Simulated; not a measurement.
Write the native input for the program that does the following.

* Task: single point
* Functional: PBE
* Potentials or basis: built-in PAW
* Cutoff: 420 eV (not typed: the program's choice for these potentials)
* k mesh: 4 × 4 × 4
* Occupations: fermi-dirac, width 0.05 eV
* Spin: no spin polarisation

ZrO2:

```
Zr O
1.0
     5.14870    0.05149    0.00000
     0.05202    5.20230    0.00000
    -0.84776   -0.00848    5.25516
Zr O
4 8
Direct
  0.27620 0.46030 0.70900
  0.72380 0.96030 0.79100
  0.72380 0.53970 0.29100
  0.27620 0.03970 0.20900
  0.06940 0.16850 0.84630
  0.93060 0.66850 0.65370
  0.93060 0.83150 0.15370
  0.06940 0.33150 0.34630
  0.44900 0.74410 0.97920
  0.55100 0.24410 0.52080
  0.55100 0.25590 0.02080
  0.44900 0.75590 0.47920
```

The cell isn't the ideal one: strained by +2 %.

The input as run:

input.yaml

```yaml
crystal:
  lattice:
    - [5.1487, 0.051487, 0.0]
    - [0.052023, 5.2023, 0.0]
    - [-0.8477618041, -0.008477618, 5.2551587544]
  atoms:
    - { symbol: Zr, position: [0.2762, 0.4603, 0.709] }
    - { symbol: Zr, position: [0.7238, 0.9603, 0.791] }
    - { symbol: Zr, position: [0.7238, 0.5397, 0.291] }
    - { symbol: Zr, position: [0.2762, 0.0397, 0.209] }
    - { symbol: O, position: [0.0694, 0.1685, 0.8463] }
    - { symbol: O, position: [0.9306, 0.6685, 0.6537] }
    - { symbol: O, position: [0.9306, 0.8315, 0.1537] }
    - { symbol: O, position: [0.0694, 0.3315, 0.3463] }
    - { symbol: O, position: [0.449, 0.7441, 0.9792] }
    - { symbol: O, position: [0.551, 0.2441, 0.5208] }
    - { symbol: O, position: [0.551, 0.2559, 0.0208] }
    - { symbol: O, position: [0.449, 0.7559, 0.4792] }
hamiltonian:
  xc: pbe
  pseudopotentials: { kind: paw }
kpoints:
  mp_grid: { grid: [4, 4, 4] }
scf:
  occupations: { method: fermi_dirac, width: 0.05 }
output:
  forces: true
  stress: true
  eigenvalues: true
```

Potentials or basis: built-in PAW.

Launch:

```bash
$ dft run input.yaml --threads 4 --pin off --max-ram 11264MiB --backend cpu --events-out ev --progress --plain --runs-dir out
```

It gave:

```
Pressure               : 5.0 GPa
Largest force          : 0.345 eV/Å
Band gap on the k mesh : 3.67 eV, indirect (least direct gap 3.74 eV)
```

Caveat: the pressure holds a Pulay correction of +0.7 GPa for the finite cutoff.

Wall time 4.9 s on 4 threads of Arm Neoverse V1, with other jobs on the host, peak memory 0.63 GiB.
